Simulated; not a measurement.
Li2S: where the heat goes in a short trajectory

Method: DFT PBE, scalar-relativistic, plane waves, PAW. Cutoff 420 eV, shifted (0.5, 0.5, 0.5 steps) 2×2×2 k-points, Fermi–Dirac smearing of 0.16 eV. The mesh is coarse. No spin polarisation.

18 atoms start on the lattice sites below (V = 295.7 Å³, 1.06 times the source cell's; static pressure -2.16 GPa, largest force component 0.00 eV/Å) with velocities drawn for 1800 K; constant energy, at which the real crystal may have melted, fixed cell, 70 steps of 1.5 fs.

```xyz
18
Lattice="5.8199 -2.9100 2.9100 2.9100 -5.8199 -2.9100 5.8199 2.9100 -2.9100" Properties=species:S:1:pos:R:3 pbc="T T T"
Li    7.2749   -1.4550   -1.4550
Li    7.2749   -4.3650    1.4550
Li    7.2749   -4.3650   -4.3650
Li    4.3650   -1.4550    1.4550
Li   10.1849   -4.3650   -1.4550
Li    4.3650   -4.3650   -1.4550
Li    7.2749   -1.4550   -4.3650
Li    7.2749   -4.3650   -1.4550
Li   10.1849   -1.4550   -1.4550
Li    4.3650   -1.4550   -1.4550
Li    7.2749    1.4550   -1.4550
Li    7.2749   -1.4550    1.4550
S     5.8199   -2.9100   -2.9100
S     5.8199   -5.8199    0.0000
S     8.7299   -2.9100    0.0000
S     2.9100   -2.9100    0.0000
S     5.8199    0.0000    0.0000
S     0.0000    0.0000    0.0000
```

| t (fs) | T (K) | kinetic energy (meV/atom) | potential energy over the first frame (meV/atom) | P with the kinetic part (GPa) |
| --- | --- | --- | --- | --- |
| 0.0 | 1800 | 219.7 | 0.0 | -0.64 |
| 7.5 | 1514 | 184.8 | 35.0 | -0.23 |
| 15.0 | 898 | 109.7 | 110.4 | 0.53 |
| 22.5 | 559 | 68.2 | 151.9 | 0.87 |
| 30.0 | 649 | 79.2 | 140.7 | 0.77 |
| 37.5 | 734 | 89.6 | 130.2 | 0.79 |
| 45.0 | 638 | 77.9 | 142.1 | 1.10 |
| 52.5 | 600 | 73.3 | 146.7 | 1.20 |
| 60.0 | 700 | 85.4 | 134.5 | 0.97 |
| 67.5 | 775 | 94.6 | 125.4 | 0.81 |
| 75.0 | 762 | 93.0 | 127.0 | 0.92 |
| 82.5 | 712 | 86.9 | 133.0 | 1.19 |
| 90.0 | 702 | 85.7 | 134.3 | 1.35 |
| 97.5 | 759 | 92.7 | 127.3 | 1.29 |
| 105.0 | 831 | 101.4 | 118.5 | 1.11 |

T counts 3N − 3 degrees of freedom. Means over every step of the second half, not only the rows shown: T = 732 K, kinetic energy 89.3 meV/atom, potential energy 130.6 meV/atom, P = 1.10 GPa.

Q: Does the potential energy follow equipartition for harmonic vibrations?

A: In a harmonic crystal each vibration holds as much potential as kinetic energy on average, here 89.3 meV/atom. The run has 130.6, a ratio of 1.46. All modes start in phase at zero potential energy, and slow ones that pass their first turning point in this window can alone give an excess; anharmonic motion or disorder setting in would add to it. At constant energy a start from the lattice sites hands about half of the kinetic energy to the potential, so T should settle near 900 K. So short a run gives a rough mean.

Q: Split the rise of pressure into the kinetic part and the rest. Can a thermal Grüneisen parameter be estimated?

A: The program counts the kinetic part as N k_B T/V = 0.61 GPa. The pressure lies 3.26 GPa over the static one in all, so the forces add 2.64 GPa. For a harmonic mode with ω ∝ V^(−γ) and an amplitude that scales with the cell, the forces add (2γ − 2/3)U/V, which needs no equipartition; when U equals the kinetic energy K, this and the kinetic part 2K/(3V) sum to the Mie–Grüneisen γE_th/V. With U = N × 130.6 meV, γ = 1/3 + V ΔP_forces/(2U) = 1.37, for harmonic vibrations a mean over the modes weighted by their potential energy, for uniform scaling of the cell (in a layered or otherwise anisotropic crystal this differs from γ under hydrostatic pressure). Most solids fall between 1 and 3, and tetrahedral, framework and layered ones often lower; anharmonic motion and pressure swings in a cell of 18 atoms make this value uncertain by tenths or more.

Wall-clock times with 18 atoms in the input: PBE single point, 2 s; PBE dynamics run, 94 s. They ran on 4 threads (processor not recorded). Launch command: `dft run input.yaml --threads 4 --pin off --max-ram 5120MiB --backend cpu --events-out ev --progress --plain --runs-dir out`. The times give a sense of scale, and aren't a controlled comparison. The program was a development build.
